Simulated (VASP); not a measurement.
**MgTe: single point with PBEsol**

MgTe:

```
Mg Te
1.0
     4.46336    0.00000    0.00000
    -2.23168    3.86538    0.00000
     0.00000    0.00000    7.35597
Mg Te
2 2
Direct
  0.66667 0.33333 0.50043
  0.33333 0.66667 0.00043
  0.66667 0.33333 0.87457
  0.33333 0.66667 0.37457
```

The cell is a database's computed one.

The cell isn't the ideal one: Be replaced by Mg, lengths x 1.115, strained and moved within the space group.

```json
{"Program": "VASP 6.6.1", "Task": "single point", "Functional": "PBEsol", "Potentials or basis": "VASP PAW PBE potentials, release 64 (Mg, Te)", "Cutoff": "520 eV", "k mesh": "6 × 6 × 4", "Occupations": "gaussian, width 0.02 eV", "Spin": "no spin polarisation", "Dipole correction": "no", "Further INCAR settings": "ALGO = Normal; EDIFF = 1e-07; NBANDS = 16"}
```

```json
{"Pressure": "2.1 GPa", "Largest force": "0.017 eV/Å", "Band gap on the k mesh": "2.60 eV, direct"}
```

Forces in eV/Å, atoms in the order of the input:
```
Mg   0.000  0.000  0.017
Mg   0.000  0.000  0.017
Te   0.000  0.000 -0.017
Te   0.000  0.000 -0.017
```

Stress tensor (GPa, compression positive):
```
2.28 0.00 0.00
0.00 2.28 0.00
0.00 0.00 1.75
```

Levels at points of the mesh, in eV from the valence-band top:
```
           k point  band 6  band 7  band 8  band 9  band 10  band 11
(0.00, 0.00, 0.00)   -0.07    0.00    0.00    2.60     3.10     5.33
(0.50, 0.00, 0.00)   -1.32   -1.14   -0.49    3.08     3.83     4.19
(0.00, 0.00, 0.50)   -0.26   -0.26   -0.26    3.60     3.60     5.57
(0.50, 0.00, 0.50)   -1.02   -0.95   -0.95    3.12     3.12     4.18
```

Wall time 17 s on 1 thread of Intel(R) Xeon(R) 6975P-C (Granite Rapids), on a shared host, peak memory 0.26 GiB.

Caveat: the PAW data sets were made with another functional, which shifts forces and pressure a little; spin-orbit coupling is left out, which moves the levels of the heavy elements. A k mesh can miss the band edges.
